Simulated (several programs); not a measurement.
# BaScO2F (P4/mmm) from semi-empirical methods to plane-wave DFT

A 5-atom cell of BaScO2F (P4/mmm) from a materials database, relaxed with r2SCAN in the unnamed code, was computed with several methods. The symmetry is P4/mmm (No. 123, tetragonal); conventional cell a = 4.164 Å, c = 4.161 Å, 14.43 Å³ an atom. Ba has 8 O at 2.94 Å and 4 F at 2.94 Å; Sc has 2 F at 2.08 Å and 4 O at 2.08 Å; O has 2 Sc at 2.08 Å and 4 Ba at 2.94 Å; F has 2 Sc at 2.08 Å and 4 Ba at 2.94 Å. Calculated for a static, non-magnetic cell.

```
Ba Sc O F
1.0
     4.16356    0.00000    0.00000
     0.00000    4.16356    0.00000
     0.00000    0.00000    4.16123
Ba Sc O F
1 1 2 1
Direct
  0.50000 0.50000 0.50000
  0.00000 0.00000 0.00000
  0.50000 0.00000 0.00000
  0.00000 0.50000 0.00000
  0.00000 0.00000 0.50000
```

Gaps and times are for a single point on this cell; volume and bulk modulus come from each method's own relaxation or energy curve at fixed shape, which is too stiff where a cell has free coordinates or axes. Times are rough, from shared hosts (Arm Neoverse V1; Arm Neoverse V2). A dagger marks a closed or tiny gap in a crystal that DFT finds insulating: a failure of the method or a wrong SCF state. A double dagger marks a value from a curve with shape and coordinates held. PM6 (MOPAC), PM7 (MOPAC), GFN2-xTB (tblite) treat a cluster of cells at its zone centre, which samples few k points: where these miss a band edge, the gap comes out too large for that reason alone. Gaps from k meshes are read at a limited set of points (mesh, symmetry points, PBE's band edges), so each method's own least gap may be somewhat smaller. xTB and the PM methods were fitted mostly to molecules, and can miss a solid's gap by electronvolts. Minimal bases can be far off for gaps. Times of the plane-wave rungs are withheld (a dash), since they come from other jobs, hosts and meshes; the meshes of hybrids and Hartree-Fock don't converge their gaps to the digits shown. GLLB-SC's gap includes the derivative discontinuity. d marks a direct gap, i an indirect one (no mark: not told apart), a dash a value that wasn't computed or didn't pass its checks.

```json
{"method": "PBEsol", "kind": "semilocal", "gap (eV)": "–", "own volume (Å³/atom)": "14.15", "bulk modulus (GPa)": "–", "atoms computed": "5", "processor time": "–"}
{"method": "light PBE (260 eV, its own mesh)", "kind": "light plane-wave", "gap (eV)": "2.83 i", "own volume (Å³/atom)": "–", "bulk modulus (GPa)": "–", "atoms computed": "5", "processor time": "1.1 s"}
{"method": "GFN2-xTB (tblite)", "kind": "tight binding", "gap (eV)": "0.00†", "own volume (Å³/atom)": "–", "bulk modulus (GPa)": "–", "atoms computed": "cluster", "processor time": "–"}
{"method": "PBE", "kind": "semilocal", "gap (eV)": "3.14 i", "own volume (Å³/atom)": "14.75", "bulk modulus (GPa)": "115‡", "atoms computed": "5", "processor time": "–"}
{"method": "PM7 (MOPAC)", "kind": "semi-empirical", "gap (eV)": "2.73", "own volume (Å³/atom)": "–", "bulk modulus (GPa)": "–", "atoms computed": "cluster", "processor time": "–"}
{"method": "LDA", "kind": "semilocal", "gap (eV)": "3.01 i", "own volume (Å³/atom)": "13.70", "bulk modulus (GPa)": "–", "atoms computed": "5", "processor time": "–"}
{"method": "PM6 (MOPAC)", "kind": "semi-empirical", "gap (eV)": "3.14", "own volume (Å³/atom)": "–", "bulk modulus (GPa)": "–", "atoms computed": "cluster", "processor time": "–"}
{"method": "r2SCAN", "kind": "semilocal", "gap (eV)": "3.62 i", "own volume (Å³/atom)": "14.43", "bulk modulus (GPa)": "129‡", "atoms computed": "5", "processor time": "–"}
{"method": "PBE/SZV (CP2K)", "kind": "small basis", "gap (eV)": "2.30 i", "own volume (Å³/atom)": "15.55‡", "bulk modulus (GPa)": "113‡", "atoms computed": "5", "processor time": "–"}
{"method": "GLLB-SC (GPAW)", "kind": "model potential", "gap (eV)": "6.11", "own volume (Å³/atom)": "–", "bulk modulus (GPa)": "–", "atoms computed": "5", "processor time": "–"}
{"method": "PBE/DZVP (CP2K)", "kind": "small basis", "gap (eV)": "2.96 i", "own volume (Å³/atom)": "14.90‡", "bulk modulus (GPa)": "116‡", "atoms computed": "5", "processor time": "–"}
{"method": "PBE+SOC", "kind": "semilocal", "gap (eV)": "3.13 i", "own volume (Å³/atom)": "–", "bulk modulus (GPa)": "–", "atoms computed": "5", "processor time": "–"}
{"method": "LC-ωPBE", "kind": "hybrid", "gap (eV)": "10.38 i", "own volume (Å³/atom)": "–", "bulk modulus (GPa)": "–", "atoms computed": "5", "processor time": "–"}
{"method": "PBE0", "kind": "hybrid", "gap (eV)": "5.59 i", "own volume (Å³/atom)": "–", "bulk modulus (GPa)": "–", "atoms computed": "5", "processor time": "–"}
{"method": "HSE06", "kind": "hybrid", "gap (eV)": "4.84 i", "own volume (Å³/atom)": "–", "bulk modulus (GPa)": "–", "atoms computed": "5", "processor time": "–"}
{"method": "DDH-PBE0", "kind": "hybrid", "gap (eV)": "5.49 i", "own volume (Å³/atom)": "–", "bulk modulus (GPa)": "–", "atoms computed": "5", "processor time": "–"}
```

Against HSE06 (4.84 eV) and with closed or daggered gaps left aside, the nearest gap at the points sampled is that of DDH-PBE0 (+0.66 eV) and the farthest that of LC-ωPBE (+5.55 eV). HSE06 is only a yardstick of convenience: for gaps this wide it usually falls short of measured ones, so a larger value can be the better one.

Volumes against r2SCAN's: PBEsol -1.9 %, PBE +2.2 %, LDA -5.1 %.

Runs without a result: GFN1-xTB (tblite) (single point).

Only the rows marked +SOC include spin-orbit coupling.
